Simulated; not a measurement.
A run of the program is set up as follows.

Contents of input.yaml:

```yaml
crystal:
  lattice:
    - [3.086, 0.0, 0.0]
    - [-1.543, 2.6725543961, 0.0]
    - [0.0, 0.0, 3.306]
  atoms:
    - { symbol: Nb, position: [0.0, 0.0, 0.0] }
    - { symbol: B, position: [0.6666666667, 0.3333333333, 0.5] }
    - { symbol: B, position: [0.3333333333, 0.6666666667, 0.5] }
hamiltonian:
  xc: pbe
  pseudopotentials: { kind: nc, accuracy: stringent }
kpoints:
  mp_grid: { grid: [10, 10, 8] }
  band_path:
    path:
      - [[0.0, 0.0, 0.0], [0.5, 0.0, 0.0], [0.3333333333, 0.3333333333, 0.0], [0.0, 0.0, 0.0], [0.0, 0.0, 0.5], [0.5, 0.0, 0.5], [0.3333333333, 0.3333333333, 0.5], [0.0, 0.0, 0.5]]
      - [[0.5, 0.0, 0.5], [0.5, 0.0, 0.0]]
      - [[0.3333333333, 0.3333333333, 0.0], [0.3333333333, 0.3333333333, 0.5]]
    npoints: 14
scf:
  occupations: { method: fermi_dirac, width: 0.05 }
  n_extra_bands: 7
output:
  forces: true
  stress: true
  eigenvalues: true
  fatbands: false
```

Potentials or basis: PseudoDojo stringent (PBE files).

Run with:

```bash
$ dft run input.yaml --threads 2 --pin off --max-ram 5120MiB --backend cpu --events-out ev --progress --plain --runs-dir out
```

**Question.** What does it give for the band gap on the k mesh?

**Answer.** None (metal or under the smearing width).

**Question.** Predict the pressure.

**Answer.** 6.4 GPa.

Levels at the corners of the path, in eV from the Fermi level:
```csv
point,band 5,band 6,band 7,band 8,band 9,band 10,band 11,band 12,band 13,band 14
Γ,-14.35,-4.33,-4.33,-4.30,-3.17,1.31,1.31,3.18,3.18,4.39
M,-10.58,-9.83,-5.26,-4.48,-4.26,0.37,1.77,2.65,3.25,6.11
K,-9.16,-9.16,-8.54,-3.80,-3.80,0.07,0.07,1.14,7.41,7.41
Γ,-14.35,-4.33,-4.33,-4.30,-3.17,1.31,1.31,3.18,3.18,4.39
A,-12.01,-8.62,-1.96,-1.96,-1.74,-1.74,-1.15,-1.15,0.65,4.34
L,-11.41,-8.20,-6.29,-5.84,-3.39,2.19,3.02,3.66,5.12,5.17
H,-10.22,-10.22,-6.20,-4.32,-4.32,2.27,4.71,4.71,5.16,5.16
A,-12.01,-8.62,-1.96,-1.96,-1.74,-1.74,-1.15,-1.15,0.65,4.34
L,-11.41,-8.20,-6.29,-5.84,-3.39,2.19,3.02,3.66,5.12,5.17
M,-10.58,-9.83,-5.26,-4.48,-4.26,0.37,1.77,2.65,3.25,6.11
K,-9.16,-9.16,-8.54,-3.80,-3.80,0.07,0.07,1.14,7.41,7.41
H,-10.22,-10.22,-6.20,-4.32,-4.32,2.27,4.71,4.71,5.16,5.16
```

Run time: the PBE band structure behind this (3 atoms in its input) took 11 s of wall time on 2 threads of Arm Neoverse N1, with a peak memory of 0.36 GiB. The host was shared, and the program was a development build.
